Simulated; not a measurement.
# HfS: an axial (c/a) deformation path

One table from this session's results is given with a row withheld; the runs are named, their logs left out.

Program: an electronic-structure code. Level of theory: DFT LDA, scalar-relativistic, plane waves, PAW. These are calculated values, not measurements.

1 further run of the same task is left out (set aside as unsound or not needed).

### The system as given

It takes space group P-6m2 (No. 187, hexagonal). Conventional cell: a = 3.385 Å, b = 3.385 Å, c = 3.429 Å, α = 90.00°, β = 90.00°, γ = 120.00°. Hf (site symmetry -6m2) has 6 S at 2.60 Å as nearest neighbours. Around S (site symmetry -6m2) lie 6 Hf at 2.60 Å.

Structure file:

```
Hf S
1.0
     3.38520    0.00000    0.00000
    -1.69260    2.93167    0.00000
     0.00000    0.00000    3.42924
Hf S
1 1
Direct
  0.00000 0.00000 0.00000
  0.66667 0.33333 0.50000
```

The structure comes from the Materials Project (structure only).

The first run:

File input.yaml:

```yaml
crystal:
  lattice:
    - [3.3851959966, 0.0, 0.0]
    - [-1.6925979983, 2.9316657298, 0.0]
    - [0.0, 0.0, 3.42923596]
  atoms:
    - { symbol: Hf, position: [0.0, 0.0, 0.0] }
    - { symbol: S, position: [0.66666667, 0.33333333, 0.5] }
basis:
  ecutwfc: 420
kpoints:
  mp_grid: { grid: [6, 6, 6] }
hamiltonian:
  xc: lda
scf:
  occupations: { method: gaussian, width: 0.1 }
output:
  forces: true
  stress: true
  eigenvalues: true
```

Steps of the session up to this table: A first look at the start; The reference: the undisturbed cell on the scan's mesh; Point ρ = 0.850; At ρ = 1.200; ρ = 0.920; ρ = 1.100.

One of the session's tables, all rows but one given; the rest of the session is left out.

It belongs to the step «The scan collected». The scan, with free energies counted from the undisturbed cell:

| ρ | ΔE (meV/atom) | pressure (GPa) |
| --- | --- | --- |
| 0.850 | 150.2 | -2.8 |
| 0.920 | ? | ? |
| 1.000 | 0.0 | -7.1 |
| 1.100 | 56.6 | -7.9 |
| 1.200 | 204.3 | -7.6 |

Q: Estimate the row for ρ = 0.920 from the others.

Worked estimate for «ΔE (meV/atom)». A straight line through the neighbours (0.850, 150.2) and (1.000, 0.0) gives 150.2 + (0.0 − 150.2) × (0.920 − 0.850) / (1.000 − 0.850) = 80.1; a parabola fitted to 3 rows on both sides gives 45.0.

**Answer.** ΔE (meV/atom): 34.1; pressure (GPa): -5.5. In «ΔE (meV/atom)» the line misses by +46.0 and the parabola by +10.9.

Cost: 6 of the runs behind this (LDA single point; inputs of 2 atoms) needed 0.64 to 21 s of wall time each (median 17 s), on one thread of AMD EPYC 9R45 (Zen 5), where recorded. Some hosts were shared, and the program was a development build.
